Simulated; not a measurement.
# In2Au (Fm-3m) in the unnamed code: further runs

One crystal, In2Au, is run at these levels: HSE06, HSE03, HSEsol; tasks: band structure.

Program: the unnamed code. These are calculated values, not measurements. Logs are shortened: lines on timing, memory, paths and dates and some standing lists are left out, and cuts for length are marked.

**1. Starting point**

It takes space group Fm-3m (No. 225, cubic). Conventional cell: a = 6.502 Å, b = 6.502 Å, c = 6.502 Å, α = 90.00°, β = 90.00°, γ = 90.00°. Around Au (site symmetry m-3m) lie 8 In at 2.82 Å. In (site symmetry -43m) is surrounded by 4 Au at 2.82 Å.

**2. Band structure, HSE06**

Contents of input:

```
crystal:
  lattice:
    - [0.0, 3.251, 3.251]
    - [3.251, 0.0, 3.251]
    - [3.251, 3.251, 0.0]
  atoms:
    - { symbol: Au, position: [0.0, 0.0, 0.0] }
    - { symbol: In, position: [0.75, 0.75, 0.75] }
    - { symbol: In, position: [0.25, 0.25, 0.25] }
hamiltonian:
  xc: hse06
  pseudopotentials: { kind: paw }
kpoints:
  mp_grid: { grid: [4, 4, 4] }
  band_path:
    path:
      - [[0.0, 0.0, 0.0], [0.5, 0.0, 0.5], [0.5, 0.25, 0.75], [0.375, 0.375, 0.75], [0.0, 0.0, 0.0], [0.5, 0.5, 0.5], [0.625, 0.25, 0.625], [0.5, 0.25, 0.75], [0.5, 0.5, 0.5], [0.375, 0.375, 0.75]]
      - [[0.625, 0.25, 0.625], [0.5, 0.0, 0.5]]
    npoints: 4
scf:
  occupations: { method: fermi_dirac, width: 0.05 }
  n_extra_bands: 7
output:
  forces: true
  stress: true
  eigenvalues: true
  fatbands: false
```

Potentials or basis: unnamed-code PAW.

Log:

```text
Warning: output.stress: scf.convergence.dr2_threshold = 1e-7 eV (the SCF's general default) is looser than the 3e-10 eV advised for a printed stress (1e-10 eV for each atom of the cell: 3). What an SCF threshold leaves in a stress goes as its square root, and in the free energy as the threshold itself, and one threshold admits the most on a small cell: of the crystals measured, under no hybrid functional and no lock of the moments, on runs that ended without the residual-converged pass, on stresses that held no estimate of that error, the worst erred by over 100 MPa in a component at 1e-7 eV an atom and by under 5 at 1e-10. Set scf.convergence.dr2_threshold to 3e-10 eV or tighter. The threshold is an SCF's pass mark: one that does not reach it within its budget of iterations ends unconverged, or closes short of it on a stop that the run arms, and scf.convergence.dr2_threshold's page says what that costs each kind of run
Warning: output.stress: scf.exx.energy_threshold = 1e-6 eV is looser than the 3e-8 eV advised for a stress under a hybrid functional (1e-8 eV for each atom of the cell: 3). Every SCF of the exchange loop can meet its threshold on dr2 while the loop round them stops early: no threshold on dr2 bounds what that leaves in the stress. Set scf.exx.energy_threshold to 3e-8 eV or tighter. The threshold is the loop's pass mark: a loop that does not reach it within its budget of cycles ends unconverged, and scf.exx.energy_threshold's page has the law
scf.n_extra_bands = 7 over 23 filled bands (N_el = 45.0): the run solves 30 bands
GPUs: using 1 of 1 available (devices: 1).
Engine: dft, x86_64-unknown-linux-gnu
Pseudopotentials: kind: paw
Pseudopotential: Au, paw, valence charge 19, recommended cutoff 420 eV (normal), Au.paw
Pseudopotential: In, paw, valence charge 13, recommended cutoff 420 eV (normal), In.paw
Functional definition: HSE06
  parameter a = 0.25
  parameter omega = 0.11/bohr
  exchange = pbe_x - a*pbe_x_sr(omega) + a*exact_x_sr(omega)
  correlation = pbe_c
device memory: the entry about to start is reckoned to put 0.9 GiB on a device that reports 28.8 GiB free (of which the cap on the GPU budget leaves the run 18.0 GiB)
GPU FFT provider: cuFFT
GPU libraries: cuBLAS 13.8.2, cuFFT 12.4.0, cuSOLVER 12.3.4
Crystal: 3 atoms, lattice volume = 68.720 Å³
Basis set: ecut = 420 eV, 1363 PW (Γ), exchange–correlation on 64×64×64 points (8 copies of the dense FFT grid, shifted against one another)
Bands: 30, of which v1, the nominal top of the filled ones, is band 23 counted from 1 (22 counted from 0)
Symmetry: 48 space group operations
Space group: Fm-3m (ITA 225), of the structure as read, at distance tolerance 4.1e-5 Å
k-points: 8 of 64
Non-local potential: Au, projectors of the file, l = 0: 3, l = 1: 2, l = 2: 2, l = 3: 1
Non-local potential: In, projectors of the file, l = 0: 2, l = 1: 2, l = 2: 2, l = 3: 2
PAW form: soft (Blöchl's): semilocal exchange-correlation on the pseudo side does not see the compensation charge
PAW frozen core: Au, regenerated for the run's functional, and the local potential with it (the file was generated under x = pbe(κ = 0.804, μ = 0.2195149727645171), c = pbe(β = 0.06672455060314922))
PAW frozen core: In, regenerated for the run's functional, and the local potential with it (the file was generated under x = pbe(κ = 0.804, μ = 0.2195149727645171), c = pbe(β = 0.06672455060314922))
PAW one-centre angular grid: Au, 590 points (default); XC on 64 Gauss nodes
PAW one-centre angular grid: In, 590 points (default); XC on 64 Gauss nodes
Initial density: superposition of atomic densities (neutral atoms: chi_scale 0, normalization atom), corrected by the library's trained network
Initial wavefunctions: pseudopotential atomic-orbital guess
GPU buffer pool allocated for 32768 grid points (all kernels)
GPU transforms: local potential and band sums: pruned to the plane-wave sphere, on 30×32×32
Functional: x = pbe(κ = 0.804, μ = 0.2195149727645171), c = pbe(β = 0.06672455060314922), warm-up for x = pbe(κ = 0.804, μ = 0.2195149727645171) + 0.25 (exact − pbe) at short range (hse, ω = 0.20786987370883472 Å⁻¹), c = pbe(β = 0.06672455060314922); HSE06 as pw.x's `hse` composes it (authors' and Libxc's form: `xc: wpbeh`)
SCF iter   1: F=—  HF=-24345.647384 eV  |F-HF|=—  |Δ(HF+E_count)|=         —  Δρ=3.07e-3  dr2=6.94e-3  ethr=1.77e-3  ⟨swp⟩=12.1  Hψ=1074  notcnv=1
preconditioner: auto → none  [insulator: Δε(μ)=0.402 eV  Ē_g=15.782 eV  σ=0.050 eV  W_gap=0.75  n_scr=14 (ndim 8)  ℏωp=27.2 eV  f_vac=0.044  D(μ)=1.01/eV (n_scr^D=0)]
SCF iter   2: F=—  HF=-24345.647193 eV  |F-HF|=—  |Δ(HF+E_count)|=   1.91e-4  Δρ=2.13e-3  dr2=4.30e-3  ethr=1.54e-5  ⟨swp⟩=5.2  Hψ=780  notcnv=0  defer=4
iter 3 solved again at ethr=1.83e-7 eV; its pass at ethr=9.55e-6 eV (dr2=8.25e-5 eV) is discarded
SCF iter   3: F=—  HF=-24345.646196 eV  |F-HF|=—  |Δ(HF+E_count)|=   9.97e-4  Δρ=6.86e-4  dr2=8.23e-5  ethr=1.83e-7  ⟨swp⟩=3.6  Hψ=974  notcnv=0
SCF iter   4: F=—  HF=-24345.646252 eV  |F-HF|=—  |Δ(HF+E_count)|=   5.58e-5  Δρ=2.00e-4  dr2=6.95e-6  ethr=1.83e-7  ⟨swp⟩=2.8  Hψ=429  notcnv=0
SCF iter   5: F=—  HF=-24345.646261 eV  |F-HF|=—  |Δ(HF+E_count)|=   9.21e-6  Δρ=1.75e-5  dr2=8.91e-8  ethr=1.54e-8  ⟨swp⟩=4.0  Hψ=557  notcnv=0
SCF iter   6: F=—  HF=-24345.646261 eV  |F-HF|=—  |Δ(HF+E_count)|=   1.81e-7  Δρ=4.28e-6  dr2=6.75e-9  ethr=1.98e-10  ⟨swp⟩=4.1  Hψ=689  notcnv=0
SCF iter   7: F=-24345.646261 eV  HF=-24345.646261 eV  |F-HF|=1.46e-11  |Δ(HF+E_count)|=   7.70e-9  Δρ=7.04e-7  dr2=2.56e-10  ethr=1.50e-11  ⟨swp⟩=3.8  Hψ=494  notcnv=0
[... 17 lines left out ...]
SCF iter   4: F=—  HF=-24356.487679 eV  |F-HF|=—  |Δ(HF+E_count)|=   8.32e-3  Δρ=1.05e-3  dr2=5.07e-4  ethr=1.66e-6  ⟨swp⟩=4.4  Hψ=675  notcnv=0
SCF iter   5: F=—  HF=-24356.487572 eV  |F-HF|=—  |Δ(HF+E_count)|=   1.07e-4  Δρ=1.18e-4  dr2=1.55e-5  ethr=1.05e-6  ⟨swp⟩=3.0  Hψ=447  notcnv=0
SCF iter   6: F=-24356.487658 eV  HF=-24356.487659 eV  |F-HF|=5.23e-7  |Δ(HF+E_count)|=   8.72e-5  Δρ=7.17e-5  dr2=2.03e-6  ethr=1.28e-8  ⟨swp⟩=5.0  Hψ=800  notcnv=0
SCF 2 stopped early in 6 iterations: F = -24356.487658 eV  dr2 = 2.03e-6
hybrid outer 1: dexx = +8.835e-3 eV, tail = 3.32e-5 eV
GPU FFT provider: cuFFT
GPU libraries: cuBLAS 13.8.2, cuFFT 12.4.0, cuSOLVER 12.3.4
GPU buffer pool allocated for 32768 grid points (all kernels)
GPU transforms: local potential and band sums: pruned to the plane-wave sphere, on 30×32×32
Exchange kernel: α = 0.2500, screened, ω = 0.2079 Å⁻¹, Wigner–Seitz truncation, v(0) = 1040.3647 eV·Å³, q-mesh 4×4×4, nearest image of the exchange supercell L = 18.39 Å, pair-density grid 18×18×18, without the augmentation charges, whose exchange is taken in its separable form by FFT convolution over the k-point mesh (sized by the pseudopotential files, 27×27×27 at the most), smooth part of the exact exchange by density-matrix convolution in up to 1.77 GiB of GPU memory as planned if the GPU has room (build and FFT work areas not counted)
Frozen-core exchange: fock
SCF iter   1: F=—  HF=-24356.487485 eV  |F-HF|=—  |Δ(HF+E_count)|=         —  Δρ=8.61e-5  dr2=5.15e-6  ethr=3.69e-7  ⟨swp⟩=4.1  Hψ=562  notcnv=0
preconditioner: auto → none  [insulator: Δε(μ)=0.594 eV  Ē_g=17.816 eV  σ=0.050 eV  W_gap=0.67  n_scr=14 (ndim 8)  ℏωp=27.2 eV  f_vac=0.043  D(μ)=0.84/eV (n_scr^D=0)]
SCF iter   2: F=—  HF=-24356.487484 eV  |F-HF|=—  |Δ(HF+E_count)|=   8.13e-7  Δρ=1.79e-5  dr2=1.18e-7  ethr=1.08e-8  ⟨swp⟩=3.2  Hψ=532  notcnv=0
SCF iter   3: F=—  HF=-24356.487484 eV  |F-HF|=—  |Δ(HF+E_count)|=   3.68e-7  Δρ=1.40e-5  dr2=7.30e-8  ethr=1.77e-10  ⟨swp⟩=5.0  Hψ=777  notcnv=0
SCF iter   4: F=-24356.487484 eV  HF=-24356.487484 eV  |F-HF|=4.66e-10  |Δ(HF+E_count)|=   3.54e-8  Δρ=1.12e-6  dr2=1.44e-9  ethr=1.56e-10  ⟨swp⟩=3.0  Hψ=501  notcnv=0
SCF 3 converged in 4 iterations: F = -24356.487484 eV  dr2 = 1.44e-9
  Residual-converged pass: ⟨swp⟩=3.1  Hψ=489  notcnv=0  max |occ|·‖R‖ = 2.3e-6 eV (tolerance 2.4e-6 eV)  dr2=1.50e-9  dr2_onsite=2.86e-10  max |Δocc| = 4.8e-13
hybrid outer 2: dexx = +4.187e-7 eV, tail = 1.29e-8 eV, Δε = 3.25e-3 eV (about 7.54e-5 eV left of the loop's levels)
device memory: the entry about to start is reckoned to put 0.6 GiB on a device that reports 31.4 GiB free (of which the cap on the GPU budget leaves the run 18.0 GiB)
NSCF: frozen V_eff on 42 k-points, pencils in batches of 32, up to order 132
hybrid SCF converged: 2 outer / 10 inner (+7 warm-up), last move |dexx| = 4.19e-7 eV, tail = 1.29e-8 eV
Stability not checked: this state was not tested for a lower state beside it, because the functional holds exact exchange (a hybrid, or Hartree-Fock), whose exchange loop this test does not read (fock_operator; see scf.lower_state_search)
Free energy (F): -24356.487484 eV
Frozen-core exchange: fock
Harris-Foulkes:  -24356.487484 eV  (|F-HF|=4.66e-10)
Internal energy: -24356.481396 eV  (E = F + TS)
E sigma→0 (E₀):  -24356.484440 eV
Entropy (-TS):   -0.006089 eV (-2.030 meV/atom)
Fermi energy:    12.988830 eV
--- Per-component energies (eV) ---
  E_band       = -439.902141
  E_kinetic    = 1092.666687
  E_local      = -4669.868906  (includes V_loc(G=0)·N_el)
  E_nonlocal   = 806.810095
  E_hartree    = 1936.660202
  E_xc         = -525.202161
  E_vxc        = -378.494656  (∫ρ·V_xc dr)
  E_exx        = -135.466386  (= α·E_x^exact, valence–valence)
  E_paw        = -18027.218635  (= ΣΔE_a)
  E_vpaw       = -893.404110  (= ΣTr[D̂ρ^β])
  E_aug_tail   = 0.001479  (compensation charges beyond the density's cutoff)
  E_ewald      = -4833.981188
  E_core_change = -0.882585  (= ΣΔE_core)
  E_smearing   = -0.006089  (= −TS)
  E_closure    = 0.000003  (closes the sum)
  Σ components = -24356.487484   (vs F -24356.487484, Δ=-3.64e-12)
--- Forces (eV/Å), atoms counted from 1 ---
  atom   1  Au    -0.00000000     0.00000000    -0.00000000
  atom   2  In    -0.00000000    -0.00000000    -0.00000000
  atom   3  In     0.00000000    -0.00000000    -0.00000000
  max |Σ_I F_I| component: 2.78e-17 eV/Å
--- Stress (GPa, compression-positive) ---
        3.138531       0.000000       0.000000
       -0.000000       3.138531      -0.000000
        0.000000       0.000000       3.138531
  P = ⅓ Tr σ = 3.1385 GPa (31.385 kbar)
--- Band table (eV; the first three rows and the last of 8) ---
  k-point 0: bands = ["-98.2496", "-48.4074", "-48.4074", "-48.4074", "-4.1389", "-4.1389", "-3.9795", "-3.9795", "-3.9795", "-3.6958", "-3.6958", "-3.6958", "-3.4907", "-3.4907", "1.6507", "6.1307", "6.1307", "6.1307", "6.9508", "6.9508", "13.7082", "16.2867", "16.2867", "16.2867", "16.9505", "16.9505", "16.9505", "17.8706", "19.0149", "19.0149"]
  k-point 1: bands = ["-98.2496", "-48.4070", "-48.4070", "-48.4062", "-4.0467", "-4.0467", "-3.9672", "-3.9363", "-3.9363", "-3.7341", "-3.7341", "-3.7217", "-3.5911", "-3.5911", "2.4672", "5.7770", "6.2989", "6.2989", "6.9043", "6.9043", "10.6017", "14.6221", "14.6221", "14.7600", "17.1112", "17.3978", "17.3978", "19.0478", "20.1165", "20.1165"]
  k-point 2: bands = ["-98.2497", "-48.4067", "-48.4067", "-48.4052", "-3.8949", "-3.8440", "-3.8440", "-3.8372", "-3.8372", "-3.8297", "-3.8297", "-3.8116", "-3.7999", "-3.7999", "3.8749", "5.6739", "6.3898", "6.3898", "6.9624", "6.9624", "7.2864", "13.7852", "13.7852", "15.1727", "16.1717", "16.8787", "16.8787", "22.6305", "22.6305", "23.0800"]
  k-point 7: bands = ["-98.2496", "-48.4059", "-48.4055", "-48.4055", "-3.9892", "-3.9892", "-3.9708", "-3.9115", "-3.8207", "-3.8207", "-3.7778", "-3.7220", "-3.6627", "-3.6627", "5.4547", "5.4547", "6.3871", "6.4652", "6.8511", "7.4679", "8.2739", "8.2739", "10.3629", "17.0218", "17.0218", "18.5630", "19.1215", "22.5407", "24.2975", "25.0297"]
```

Wall time 61 s (1 × NVIDIA H100 80GB HBM3 with 2 threads of AMD EPYC 7R13 (Zen 3), shared host); peak memory 1.9 GiB.

Results:

```yaml
Free_energy: -24356.4875 eV
Pressure: 3.1 GPa
Band_gap_on_the_k_mesh: none (metal or under the smearing width)
```

Levels at the corners of the path, in eV from the Fermi level:
```
point  band 21  band 22  band 23  band 24  band 25  band 26
    Γ     0.72     3.30     3.30     3.30     3.96     3.96
    X    -5.17    -2.32    -2.32    -0.29     2.65     9.83
    W    -4.71    -4.71    -2.63     4.03     4.03     5.57
    K    -5.27    -4.05    -1.48     1.20     4.81     7.29
    Γ     0.72     3.30     3.30     3.30     3.96     3.96
    L    -5.70     0.80     0.80     2.18     3.18     3.89
    U    -5.27    -4.05    -1.48     1.20     4.81     7.29
    W    -4.71    -4.71    -2.63     4.03     4.03     5.57
    L    -5.70     0.80     0.80     2.18     3.18     3.89
    K    -5.27    -4.05    -1.48     1.20     4.81     7.29
    U    -5.27    -4.05    -1.48     1.20     4.81     7.29
    X    -5.17    -2.32    -2.32    -0.29     2.65     9.83
```

Caveat: the k mesh is coarse (spacing up to 0.42 Å⁻¹), so the values aren't converged, least of all with exact exchange; spin-orbit coupling is left out, which moves the levels of the heavy elements; the PAW data sets come from PBE, with cores solved anew for the run's functional, which leaves a small shift of forces and pressure; the thresholds are loose for stress.

(Part 1 of 2 ends here.)
